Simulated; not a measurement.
# Ti3Sn under changes of volume

One of the cells (17.958 Å³/atom); the others are scaled copies at fixed shape and fractional positions:

```
Sn Ti
1.0
     4.15693    0.00000    0.00000
     0.00000    4.15693    0.00000
     0.00000    0.00000    4.15693
Sn Ti
1 3
Direct
  0.00000 0.00000 0.00000
  0.00000 0.50000 0.50000
  0.50000 0.00000 0.50000
  0.50000 0.50000 0.00000
```

Measurements of this composition are mostly on another form, of space group No. 194.

- Program: an electronic-structure code
- Functional: PBEsol
- Potentials or basis: all-electron LAPW, scalar-relativistic
- Cutoff: 219 eV (chosen from the basis error)
- Basis error allowed: 0.001 eV/atom
- k mesh: 7 × 7 × 7
- Occupations: fermi-dirac, width 0.05 eV
- Spin: no spin polarisation

```csv
volume (Å³/atom),energy over the lowest point (meV/atom),pressure (GPa)
16.881,5.71,3.9
17.240,0.00,1.1
17.599,0.29,-1.4
17.958,?,?
18.317,16.59,-5.7
18.676,31.60,-7.6
19.035,50.59,-9.3
```

Question: What does the run at 17.958 Å³/atom give?

Answer: Energy over the lowest point 5.99 meV/atom; pressure -3.7 GPa.

Worked out: A Birch-Murnaghan fit of order 3 (a polynomial in V^(-2/3)) to the other rows has its minimum at 17.40 Å³/atom with B0 = V·E''(V) = 124 GPa and B' = 4.0. It gives 6.00 meV/atom at 17.958 Å³/atom, against the run's 5.99, and -dE/dV = -3.7 GPa, against -3.7.

Energies are extrapolated to zero smearing.

Run times: 7 timed runs behind this (PBEsol single point; inputs of 4 atoms) took 7.7 to 8.3 s of wall time each (median 7.8 s), on 2 threads of Arm Neoverse V2. Launch command: `dft run input.yaml --threads 2 --pin off --max-ram 8192MiB --backend cpu --events-out ev --progress --plain --runs-dir out`. The hosts were shared, and the program was a development build.
